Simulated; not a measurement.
## Is this VN structure stable?

It was relaxed at this level from a Materials Project cell.

The calculation used DFT PBE, scalar-relativistic, plane waves, PAW. Settings of the last relaxation (2-atom cell): 420 eV, 24×24×20 k points, Gaussian smearing of 0.10 eV, no spin polarisation.

```cif
data_structure
_symmetry_space_group_name_H-M 'P-6m2'
_symmetry_Int_Tables_number 187
_cell_length_a 2.7397
_cell_length_b 2.7397
_cell_length_c 2.6456
_cell_angle_alpha 90.000
_cell_angle_beta 90.000
_cell_angle_gamma 120.000
_cell_volume 17.20
loop_
_atom_site_label
_atom_site_type_symbol
_atom_site_symmetry_multiplicity
_atom_site_Wyckoff_symbol
_atom_site_fract_x
_atom_site_fract_y
_atom_site_fract_z
_atom_site_occupancy
V1 V 1 e 0.66667 0.33333 0.00000 1
N1 N 1 d 0.33333 0.66667 0.50000 1
```

The zero of energy is the elements' standard structures at the same level (N₂ as a molecule); no fitted shifts are applied.

Problem. These tests were run: energy against the elements; phonons at Γ. What do they show?

Solution.

```csv
test,result
energy against the elements,−1.16 eV/atom
phonons at Γ,lowest optical mode 543 cm⁻¹
```

It fails none of these tests. Competing phases weren't compared here. Phonons away from Γ weren't computed.

Trial moments died out on the coarse mesh, so the last step has no spin; another magnetic start might hold. The run for the phonons used a 24×24×20 k mesh and Fermi–Dirac smearing of 0.15 eV.

Wall-clock times, where recorded: PBE single point (2 atoms), 4.7 s; PBE cell relaxation (2 atoms), 2.5 min; PBE phonon run, 4.3 min. They ran on one thread of Intel Xeon Platinum 8259CL (Skylake/Cascade Lake). Launch command: `dft run input.yaml --threads 1 --pin off --max-ram 2560MiB --backend cpu --events-out ev --progress --plain --runs-dir out`. This isn't a like-for-like benchmark. The hosts were shared, so the times are rough. The program was a development build.
